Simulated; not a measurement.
How much do the gradients of SiO2 depend on the method?

Cell: a computed structure from the Materials Project (it need not be an observed phase).

Space group Cm (No. 8); a = 10.4181, b = 15.1207, c = 8.9316 Å, β = 105.48°.

| site | Wyckoff | site symmetry | x | y | z |
| --- | --- | --- | --- | --- | --- |
| Si1 | 4b | 1 | 0.4001 | 0.3984 | 0.6920 |
| Si3 | 4b | 1 | 0.1940 | 0.8972 | 0.6700 |
| Si4 | 4b | 1 | 0.3538 | 0.2431 | 0.8963 |
| Si5 | 4b | 1 | 0.8003 | 0.1014 | 0.3308 |
| Si6 | 4b | 1 | 0.6495 | 0.7551 | 0.1065 |
| Si7 | 4b | 1 | 0.5961 | 0.6023 | 0.3127 |
| O13 | 4b | 1 | 0.6498 | 0.6621 | 0.1946 |
| O14 | 2a | m | 0.7550 | 0.0000 | 0.2917 |
| O15 | 4b | 1 | 0.2575 | 0.7511 | 0.0087 |
| O16 | 2a | m | 0.2340 | 0.0000 | 0.6990 |
| O17 | 4b | 1 | 0.5568 | 0.3781 | 0.7167 |
| O18 | 4b | 1 | 0.5043 | 0.2247 | 0.9945 |
| O20 | 2a | m | 0.8800 | 0.0000 | 0.7358 |
| O21 | 4b | 1 | 0.4385 | 0.3803 | 0.2862 |
| O23 | 4b | 1 | 0.8201 | 0.8799 | 0.5135 |
| O26 | 4b | 1 | 0.3437 | 0.6643 | 0.8042 |
| O27 | 4b | 1 | 0.1749 | 0.8730 | 0.4893 |
| O29 | 4b | 1 | 0.6873 | 0.1659 | 0.2318 |
| O31 | 2a | m | 0.1216 | 0.0000 | 0.2790 |
| O34 | 4b | 1 | 0.3101 | 0.8371 | 0.7747 |

One atom of each set is listed; the run and its k-mesh use a cell of 36 atoms with edges of 9.18, 9.18, 8.93 Å.

First run. Level of theory: DFT, PBE, plane waves and PAW, scalar-relativistic, 420 eV cutoff, Γ-centred 3×3×3 k-points, Fermi–Dirac smearing 0.02 eV.

| site | V_zz (10²¹ V/m²) | η |
| --- | --- | --- |
| Si3 | -1.07 | 0.44 |
| Si4 | -0.54 | 0.81 |
| Si6 | -0.54 | 0.83 |
| O13 | 9.50 | 0.14 |
| O15 | 10.31 | 0.03 |
| O16 | 9.49 | 0.20 |
| O17 | 9.31 | 0.22 |
| O18 | 9.95 | 0.04 |
| O20 | 9.24 | 0.25 |
| O21 | 9.38 | 0.20 |
| O23 | 9.44 | 0.20 |
| O27 | 9.22 | 0.25 |
| O31 | 9.34 | 0.22 |
| O34 | 9.57 | 0.13 |

Second run. The same atoms and settings, except that the functional is r2SCAN and the cutoff is 500 eV.

(1) Given the first result, estimate the second.

Answers

(1) 

```tsv
site	V_zz	η	change of V_zz
Si3	-1.08	0.43	-0.01
Si4	-0.51	0.75	+0.03
Si6	-0.52	0.77	+0.02
O13	9.39	0.14	-0.11
O15	10.18	0.04	-0.13
O16	9.36	0.21	-0.13
O17	9.15	0.23	-0.16
O18	9.83	0.04	-0.12
O20	9.11	0.26	-0.13
O21	9.22	0.22	-0.16
O23	9.31	0.21	-0.13
O27	9.09	0.26	-0.13
O31	9.20	0.23	-0.14
O34	9.47	0.12	-0.10
```

The largest change of V_zz is on O21, from 9.38 to 9.22. In per cent, |V_zz| changes by -5 to 0 on Si, -2 to -1 on O (all sites that start above 0.5). The table leaves out 6 of the 20 sites, with |V_zz| up to 9.53; their tensors move by 0.12 at most along any direction. The statements above cover all sites.

For the first run: The largest force is 0.4 eV/Å, so the atoms aren't at the calculated equilibrium and relaxing them would move these values.

Run times: of two timed runs behind this (inputs of 36 atoms), the shorter needed 2.6 min of wall time and the longer 4.9 min, on one thread of Arm Neoverse V2. Launch command: `dft run input.yaml --threads 1 --pin off --max-ram 3072MiB --backend cpu --events-out ev --progress --plain --runs-dir out`. The hosts were shared, and the program was a development build.
